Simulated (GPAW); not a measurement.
# LaAg (Pm-3m) in GPAW: convergence with smearing function

Aim: find how far smearing function must go before the results for LaAg settle, at PBE. This setting moves, with any that are tied to it; all else stays.

Program: GPAW 26.7.0. These are calculated values, not measurements. Logs are shortened: lines on timing, memory, paths and dates and some standing lists are left out, and cuts for length are marked. The log counts tension as positive stress, the text compression.

**1. The crystal as given**

It takes space group Pm-3m (No. 221, cubic). Conventional cell: a = 3.760 Å, b = 3.760 Å, c = 3.760 Å, α = 90.00°, β = 90.00°, γ = 90.00°. Around La (site symmetry m-3m) lie 8 Ag at 3.26 Å. Ag (site symmetry m-3m) has 8 La at 3.26 Å as nearest neighbours.

**2. With smearing function fermi-dirac**

The input, run.py:

```python
from ase.dft.bandgap import bandgap
from ase.io import read, write
from ase.units import GPa
from gpaw import GPAW, PW

atoms = read('LaAg.xyz')

calc = GPAW(mode=PW(800),
            xc='PBE',
            kpts={'size': (7, 7, 7), 'gamma': True},
            occupations={'name': 'fermi-dirac', 'width': 0.1},
            nbands=29,
            convergence={'density': 1e-05, 'energy': 1e-05},
            maxiter=100,
            txt='gpaw.txt')
atoms.calc = calc
energy = atoms.get_potential_energy()
forces = atoms.get_forces()
stress = atoms.get_stress()
calc.write('gs.gpw')
write('result.traj', atoms)
print(f'Energy: {energy:.6f} eV')
print('Forces (eV/A):')
print(forces.round(4))
print('Stress (GPa):', (stress / GPa).round(3))
print('Fermi level:', round(calc.get_fermi_level(), 4), 'eV')
print(f'Gap: {bandgap(calc)[0]:.4f} eV, direct: {bandgap(calc, direct=True)[0]:.4f} eV')
```

The input, LaAg.xyz:

```xyz
2
Lattice="3.7600000000 0.0000000000 0.0000000000 0.0000000000 3.7600000000 0.0000000000 0.0000000000 0.0000000000 3.7600000000" Properties=species:S:1:pos:R:3 pbc="T T T"
La     1.8800000000      1.8800000000      1.8800000000
Ag     0.0000000000      0.0000000000      0.0000000000
```

Potentials or basis: GPAW PAW data sets (gpaw-data 1.2.1), pw.

Launch:

```sh
$ OMP_NUM_THREADS=1 python run.py
```

gpaw.txt:

```text
__  _  _
 | _ |_)|_||  |
 |__||  | ||/\| - 26.7.0

Input parameters:
  mode=PW(ecut=800.0),
  convergence={'density': 1e-05, 'energy': 1e-05},
  kpts=MonkhorstPack(size=(7, 7, 7), gamma=True),
  maxiter=100,
  nbands=29,
  occupations=Occupations(name='fermi-dirac', width=0.1),
  xc=XC(name='PBE')

Diagonalizing LCAO Hamiltonian
Converting LCAO to pw mode
   .--------.
  /|        |
 * |        |
 | |   La   |
 | |        |
 | .--------.
 |/        /
 Ag-------*

Atoms  # Å, Bohr magnetons
|   | symbol |        x |        y |        z |    initial magnetic moments |
|---|--------|----------|----------|----------|-----------------------------|
| 0 |     La | 1.880000 | 1.880000 | 1.880000 | ( 0.0000,  0.0000,  0.0000) |
| 1 |     Ag | 0.000000 | 0.000000 | 0.000000 | ( 0.0000,  0.0000,  0.0000) |

Unit cell  # Å
| periodic |        x |        y |        z |  lengths |    angles |
|----------|----------|----------|----------|----------|-----------|
|      yes | 3.760000 | 0.000000 | 0.000000 | 3.760000 | 90.000000 |
|      yes | 0.000000 | 3.760000 | 0.000000 | 3.760000 | 90.000000 |
|      yes | 0.000000 | 0.000000 | 3.760000 | 3.760000 | 90.000000 |

Number of symmetries: 48
Symmetry operations  # r_c * U_cc + t_c -> r_c
|    | kind |            matrix            |
|----|------|------------------------------|
|  0 |  E   |  1, 0, 0,  0, 1, 0,  0, 0, 1 |
|  1 |  σ   |  1, 0, 0,  0, 1, 0,  0, 0,-1 |
|  2 |  σ   |  1, 0, 0,  0, 0, 1,  0, 1, 0 |
|  3 |  C4  |  1, 0, 0,  0, 0, 1,  0,-1, 0 |
|  4 |  C4  |  1, 0, 0,  0, 0,-1,  0, 1, 0 |
|  5 |  σ   |  1, 0, 0,  0, 0,-1,  0,-1, 0 |
|  6 |  σ   |  1, 0, 0,  0,-1, 0,  0, 0, 1 |
|  7 |  C2  |  1, 0, 0,  0,-1, 0,  0, 0,-1 |
|  8 |  σ   |  0, 1, 0,  1, 0, 0,  0, 0, 1 |
|  9 |  C2  |  0, 1, 0,  1, 0, 0,  0, 0,-1 |
| 10 |  C3  |  0, 1, 0,  0, 0, 1,  1, 0, 0 |
| 11 |  S6  |  0, 1, 0,  0, 0, 1, -1, 0, 0 |
| 12 |  S6  |  0, 1, 0,  0, 0,-1,  1, 0, 0 |
| 13 |  C3  |  0, 1, 0,  0, 0,-1, -1, 0, 0 |
| 14 |  C4  |  0, 1, 0, -1, 0, 0,  0, 0, 1 |
| 15 |  S4  |  0, 1, 0, -1, 0, 0,  0, 0,-1 |
| 16 |  C3  |  0, 0, 1,  1, 0, 0,  0, 1, 0 |
| 17 |  S6  |  0, 0, 1,  1, 0, 0,  0,-1, 0 |
| 18 |  σ   |  0, 0, 1,  0, 1, 0,  1, 0, 0 |
| 19 |  C4  |  0, 0, 1,  0, 1, 0, -1, 0, 0 |
[... 144 lines left out ...]
  History deletion threshold: 6.0
  Fourier metric: weight=20.0, sigma=0.015

occupation numbers:
  Fermi-Dirac:
    width: 0.1000  # eV

poisson solver:
  ecut: 6400.0  # eV

xc functional:
  name: PBE with 2 nearest neighbor stencil

convergence criteria:
- Maximum integral of absolute [dens]ity change: 1e-05 electrons / valence electron
- Maximum [total energy] change in last 3 cyles: 1e-05 eV / valence electron
- Maximum integral of absolute [eigenst]ate change: 4e-08 eV^2 / valence electron
maximum number of iterations: 100

SCF iterations
|iter     | |      energy | eigst |  dens |
|---------|-|-------------|-------|-------|
|iter:   1| |   -8.951488 | -0.34 |       |
|iter:   2| |   -8.640110 | -1.95 | -1.18 |
|iter:   3| |   -8.128918 | -1.75 | -1.26 |
|iter:   4| |   -8.098416 | -2.98 | -1.69 |
|iter:   5| |   -8.094885 | -3.17 | -2.04 |
|iter:   6| |   -8.095185 | -4.05 | -2.52 |
|iter:   7| |   -8.095144 | -5.87 | -3.41 |
|iter:   8| |   -8.095136c| -6.49 | -3.77 |
|iter:   9| |   -8.095137c| -7.69c| -5.02c|

Converged in 9 steps
Energy contributions relative to reference atoms: (reference = -375710.949075)

Energy contributions:
  Kinetic:           6.125204
  Coulomb:          -4.971750
  Zero:             -0.168069
  External:          0.000000
  Xc:               -9.040505
  Entropy:          -0.080033
  Spinorbit:         0.000000
  ----------------------------
  Free energy:      -8.135153
  Extrapolated:     -8.095137

dipole moment: (-11.886474, -11.886474, -11.886474)  # |e|*Ang

Fermi level: 9.746
Eigenvalues  # (at kpt = [0.000, 0.000, 0.000])
| band index |      eig [eV] | occ [0-2] |
|------------|---------------|-----------|
|          0 |       -46.236 |     2.000 |
|        ... |               |           |
|          5 |        -6.714 |     2.000 |
|          6 |        -6.714 |     2.000 |
|          7 |         4.329 |     2.000 |
|          8 |         4.329 |     2.000 |
|          9 |         4.418 |     2.000 |
|         10 |         5.000 |     2.000 |
[... 8 lines left out ...]
|         19 |        11.393 |     0.000 |
|         20 |        11.393 |     0.000 |
|        ... |               |           |
|         28 |        21.011 |     0.000 |

No gap
No difference between direct/indirect transitions

Forces  # eV/Ang
|        x |        y |        z |
|----------|----------|----------|
|  0.00000 |  0.00000 |  0.00000 |  # La   0
| -0.00000 | -0.00000 | -0.00000 |  # Ag   1

Stress tensor  # eV/Ang^3
|         x |         y |         z |
|-----------|-----------|-----------|
| -0.020519 | -0.000000 |  0.000000 |
| -0.000000 | -0.020519 |  0.000000 |
|  0.000000 |  0.000000 | -0.020519 |

# Writing to gs.gpw (mode='')
```

It took 23 s on 1 thread of Arm Neoverse V2, shared host; peak memory 0.2 GiB.

Results:

```yaml
Free_energy: -8.1352 eV
Pressure: 3.3 GPa
Band_gap_on_the_k_mesh: none (metal or under the smearing width)
```

**3. With smearing function gaussian**

Edit run.py of step 2 so:

```diff
@@ -10,3 +10,3 @@
             kpts={'size': (7, 7, 7), 'gamma': True},
-            occupations={'name': 'fermi-dirac', 'width': 0.1},
+            occupations={'name': 'methfessel-paxton', 'order': 0, 'width': 0.1},
             nbands=29,
```

LaAg.xyz is that of step 2.

Potentials or basis: GPAW PAW data sets (gpaw-data 1.2.1), pw.

Launch:

```sh
$ OMP_NUM_THREADS=1 python run.py
```

Wall time 23 s (1 thread of Arm Neoverse V2, shared host); peak memory 0.2 GiB.

The run converged. Its results:

- Free energy: -8.1002 eV
- Pressure: 3.2 GPa
- Band gap on the k mesh: none (metal or under the smearing width)

**4. With smearing function marzari-vanderbilt**

Edit run.py of step 3 so:

```diff
@@ -10,3 +10,3 @@
             kpts={'size': (7, 7, 7), 'gamma': True},
-            occupations={'name': 'methfessel-paxton', 'order': 0, 'width': 0.1},
+            occupations={'name': 'marzari-vanderbilt', 'width': 0.1},
             nbands=29,
```

LaAg.xyz is that of step 3.

Launch:

```sh
$ OMP_NUM_THREADS=1 python run.py
```

Run time: 23 s. Hardware: 1 thread of Arm Neoverse V2, shared host; peak memory 0.21 GiB.

The run converged. Its results:

```yaml
Free_energy: -8.0926 eV
Pressure: 3.2 GPa
Band_gap_on_the_k_mesh: none (metal or under the smearing width)
```

**5. With smearing function methfessel-paxton**

Edit run.py of step 4 so:

```diff
@@ -10,3 +10,3 @@
             kpts={'size': (7, 7, 7), 'gamma': True},
-            occupations={'name': 'marzari-vanderbilt', 'width': 0.1},
+            occupations={'name': 'methfessel-paxton', 'width': 0.1, 'order': 1},
             nbands=29,
```

LaAg.xyz is that of step 4.

Launch:

```sh
$ OMP_NUM_THREADS=1 python run.py
```

Wall time 23 s (1 thread of Arm Neoverse V2, shared host); peak memory 0.2 GiB.

Results (log left out):

* Free energy: -8.0940 eV
* Pressure: 3.2 GPa
* Band gap on the k mesh: none (metal or under the smearing width)

**6. With smearing function tetrahedron-method**

Edit run.py of step 5 so:

```diff
@@ -10,3 +10,3 @@
             kpts={'size': (7, 7, 7), 'gamma': True},
-            occupations={'name': 'methfessel-paxton', 'width': 0.1, 'order': 1},
+            occupations={'name': 'tetrahedron-method'},
             nbands=29,
```

LaAg.xyz is that of step 5.

Potentials or basis: GPAW PAW data sets (gpaw-data 1.2.1), pw.

Launch:

```sh
$ OMP_NUM_THREADS=1 python run.py
```

It took 23 s on 1 thread of Arm Neoverse V2, shared host; peak memory 0.21 GiB.

It converged, with:

```yaml
Free_energy: -8.0151 eV
Pressure: 3.7 GPa
Band_gap_on_the_k_mesh: none (metal or under the smearing width)
```

**7. With smearing function improved-tetrahedron-method**

Edit run.py of step 6 so:

```diff
@@ -10,3 +10,3 @@
             kpts={'size': (7, 7, 7), 'gamma': True},
-            occupations={'name': 'tetrahedron-method'},
+            occupations={'name': 'improved-tetrahedron-method'},
             nbands=29,
```

LaAg.xyz is that of step 6.

Launch:

```sh
$ OMP_NUM_THREADS=1 python run.py
```

It took 24 s on 1 thread of Arm Neoverse V2, shared host; peak memory 0.21 GiB.

Results (log left out):

| Quantity | Value |
| --- | --- |
| Free energy | -8.0947 eV |
| Pressure | 3.4 GPa |
| Band gap on the k mesh | none (metal or under the smearing width) |

**8. The series at a glance**

```
          smearing function  energy less the tightest run, at zero smearing (meV/atom)  pressure (GPa)  SCF cycles  CPU time (s)  peak memory (GiB)
                fermi-dirac                                                      -0.21            3.29           9            23                0.2
                   gaussian                                                       0.29            3.23          10            23                0.2
         marzari-vanderbilt                                                       1.04            3.20          10            23               0.21
          methfessel-paxton                                                       0.16            3.19          10            23                0.2
         tetrahedron-method                                                      39.81            3.71          10            23               0.21
improved-tetrahedron-method                                                       0.00            3.43          10            24               0.21
```

Not settled before the last step: the energy (to 1 meV/atom), the pressure (to 0.1 GPa). Narrower smearing needs a denser k mesh, so at a fixed mesh the narrowest width isn't the most accurate. The tightest run that finished is the yardstick and may itself not be fully converged.

Caveats: one-centre terms of the f shell are cut off.
